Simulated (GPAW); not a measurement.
NiPt, 2 atoms in the cell. The structure is trigonal, space group R-3m (No. 166). Conventional cell: a = 2.707 Å, b = 2.707 Å, c = 12.689 Å, α = 90.00°, β = 90.00°, γ = 120.00°. Pt (site symmetry -3m) has 6 Ni at 2.63 Å and 6 Pt at 2.71 Å as nearest neighbours. Ni (site symmetry -3m) is surrounded by 6 Pt at 2.63 Å and 6 Ni at 2.71 Å. The cell comes from a database or a generator and needn't be the stable form of this composition.

| Property | Result |
| --- | --- |
| Program | GPAW 26.7.0 |
| Task | band structure |
| Functional | PBEsol |
| Potentials or basis | PAW data sets generated in the run's folder for this functional |
| Cutoff | 600 eV |
| Basis | pw |
| k mesh | 8 × 8 × 8 |
| Occupations | fermi-dirac, width 0.05 eV |
| Spin | collinear spin, ferromagnetic start |
| Starting moments | [0.0, 1.0] μB |
| Maxiter | 150 |
| Band path | GLB1,BZGX,QFP1Z,LP |
| Band points | 80 |

Potentials or basis: PAW data sets generated in the run's folder for this functional, pw.

The run is started by

```sh
$ gpaw-setup -f PBEsol Ni Pt
$ OMP_NUM_THREADS=1 python run.py
```

Hardware: 1 thread of Arm Neoverse V2, with other jobs on the host.

Question: How long does it take, and how much memory?

Answer: Run time: 4.5 min on 1 thread of Arm Neoverse V2, with other jobs on the host, peak memory 0.4 GiB. Counts: scf iterations 19, plane waves 932, bands 29, k points 65.
